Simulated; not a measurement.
A plane-wave DFT run (scalar-relativistic PAW potentials unless the input names others): input and command.

```yaml
crystal:
  lattice:
    - [4.0701421746, 0.0, 0.0]
    - [-2.0350710873, 3.5248465202, 0.0]
    - [0.0, 0.0, 4.6175841463]
  atoms:
    - { symbol: C, position: [0.4651297866, 0.0, 0.3333333333] }
    - { symbol: C, position: [0.0, 0.4651297866, 0.6666666667] }
    - { symbol: C, position: [0.5348702134, 0.5348702134, 0.0] }
    - { symbol: O, position: [0.3929276609, 0.284213093, 0.2361848725] }
    - { symbol: O, position: [0.715786907, 0.1087145679, 0.5695182059] }
    - { symbol: O, position: [0.8912854321, 0.6070723391, 0.9028515392] }
    - { symbol: O, position: [0.284213093, 0.3929276609, 0.7638151275] }
    - { symbol: O, position: [0.1087145679, 0.715786907, 0.4304817941] }
    - { symbol: O, position: [0.6070723391, 0.8912854321, 0.0971484608] }
basis:
  ecutwfc: "50 eV"
kpoints:
  mp_grid: { grid: [6, 6, 6] }
hamiltonian:
  xc: pbe
scf:
  occupations: { method: gaussian, width: 0.02 }
  max_iter: 60
output:
  forces: true
  eigenvalues: true
  stress: true
```

```bash
dft run input.yaml --threads 2 --pin off --max-ram 5120MiB --backend cpu --events-out ev --progress --plain --runs-dir out
```

Abridged log:
```
Basis set: ecut = 50 eV, 59 PW (Γ), exchange–correlation on 20×20×24 points (8 copies of the dense FFT grid, shifted against one another)
Bands: 33, of which v1, the nominal top of the filled ones, is band 24 counted from 1 (23 counted from 0)
Symmetry: 6 space group operations
k-points: 34 of 216 (time reversal used)
SCF iter   1: F=—  HF=-3707.433383 eV  |F-HF|=—  |Δ(HF+E_count)|=         —  Δρ=9.21e-1  dr2=4.03e2  ethr=1.77e-3  ⟨swp⟩=1.0  Hψ=1808  notcnv=0
SCF iter   2: F=—  HF=-3435.546797 eV  |F-HF|=—  |Δ(HF+E_count)|=    2.72e2  Δρ=1.73e-1  dr2=1.99e1  ethr=1.77e-3  ⟨swp⟩=3.4  Hψ=3120  notcnv=0  defer=115
SCF iter   3: F=—  HF=-3426.570208 eV  |F-HF|=—  |Δ(HF+E_count)|=    8.98e0  Δρ=6.26e-2  dr2=2.03e0  ethr=1.77e-3  ⟨swp⟩=2.2  Hψ=2260  notcnv=0  defer=91
automatic band count: iteration 3 solves 32 bands in place of 33: the levels show a gap, and the empty bands left out lie too high to hold charge; the band table lists the bands solved (type scf.n_extra_bands for more)
SCF iter   4: F=—  HF=-3427.010403 eV  |F-HF|=—  |Δ(HF+E_count)|=   4.40e-1  Δρ=4.10e-3  dr2=9.58e-3  ethr=1.77e-3  ⟨swp⟩=2.4  Hψ=1584  notcnv=0  defer=62
automatic band count: iteration 4 solves 31 bands in place of 32: the levels show a gap, and the empty bands left out lie too high to hold charge; the band table lists the bands solved (type scf.n_extra_bands for more)
SCF iter   5: F=—  HF=-3427.011922 eV  |F-HF|=—  |Δ(HF+E_count)|=   1.52e-3  Δρ=8.60e-4  dr2=5.64e-4  ethr=2.00e-5  ⟨swp⟩=2.2  Hψ=1492  notcnv=0  defer=65
SCF iter   6: F=—  HF=-3427.012023 eV  |F-HF|=—  |Δ(HF+E_count)|=   1.00e-4  Δρ=8.28e-5  dr2=4.28e-6  ethr=1.17e-6  ⟨swp⟩=2.6  Hψ=1633  notcnv=0  defer=65
SCF iter   7: F=—  HF=-3426.899710 eV  |F-HF|=—  |Δ(HF+E_count)|=   1.12e-1  Δρ=1.31e-4  dr2=1.58e-5  ethr=8.92e-9  ⟨swp⟩=3.5  Hψ=2374  notcnv=0  defer=65
SCF iter   8: F=—  HF=-3426.899709 eV  |F-HF|=—  |Δ(HF+E_count)|=   1.39e-6  Δρ=1.05e-4  dr2=1.01e-5  ethr=8.92e-9  ⟨swp⟩=1.0  Hψ=989  notcnv=0  defer=65
SCF iter   9: F=-3426.899707 eV  HF=-3426.899707 eV  |F-HF|=1.83e-8  |Δ(HF+E_count)|=   2.25e-6  Δρ=6.75e-6  dr2=4.46e-8  ethr=2.08e-10  ⟨swp⟩=8.0  Hψ=5127  notcnv=0
SCF 1 converged in 9 iterations: F = -3426.899707 eV  dr2 = 4.46e-8
SCF converged after 9 iterations
Free energy (F): -3426.899707 eV
Harris-Foulkes:  -3426.899707 eV  (|F-HF|=1.83e-8)
Internal energy: -3426.899602 eV  (E = F + TS)
E sigma→0 (E₀):  -3426.899654 eV
Entropy (-TS):   -0.000104 eV (-0.012 meV/atom)
Fermi energy:    20.402462 eV
--- Forces (eV/Å), atoms counted from 1 ---
  atom   1  C      5.73414497     0.00000000     0.00000000
  atom   2  C     -2.86707248     4.96591521     0.00000000
  atom   3  C     -2.86707248    -4.96591521     0.00000000
  atom   4  O    -31.98818064     5.42860841    24.41243800
  atom   5  O     11.29277753   -30.41688126    24.41243800
  atom   6  O     20.69540311    24.98827285    24.41243800
  atom   7  O     20.69540311   -24.98827285   -24.41243800
  atom   8  O    -31.98818064    -5.42860841   -24.41243800
  atom   9  O     11.29277753    30.41688126   -24.41243800
--- Stress (GPa, compression-positive) ---
     -734.657877       0.000000       0.000000
        0.000000    -734.657877       0.000000
        0.000000       0.000000    -670.013941
  P = ⅓ Tr σ = -713.1099 GPa (-7131.099 kbar)
```

Question: Find the fault.

Answer: The fault is a cutoff far too low (basis.ecutwfc: 420 → "50 eV", the first being the value of the sound run). Setting it back cures it. The log, from which this was withheld above, says: «Warning: basis.ecutwfc = 50 eV is below the records' recommended 420 eV, and the density's cutoff is lower with it unless basis.ecutrho_ratio is high enough to keep the records' density cutoff: compare with a run at a higher cutoff» The run converged all the same, with an energy at zero smearing 80.2 eV/atom above the reference's, pressure -713.11 GPa, largest force 40.604 eV/Å, no gap on the mesh, so convergence alone doesn't show that an input is right. A reference run on usual settings, whose relaxation ended at this geometry, converged, and the end of its own relaxation has pressure -0.02 GPa, largest force 0.006 eV/Å, gap on the mesh 6.15 eV.

Time: 0.96 s on 2 threads of Intel(R) Xeon(R) Platinum 8375C CPU @ 2.90GHz (Ice Lake), with other jobs on the host, peak memory 0.29 GiB.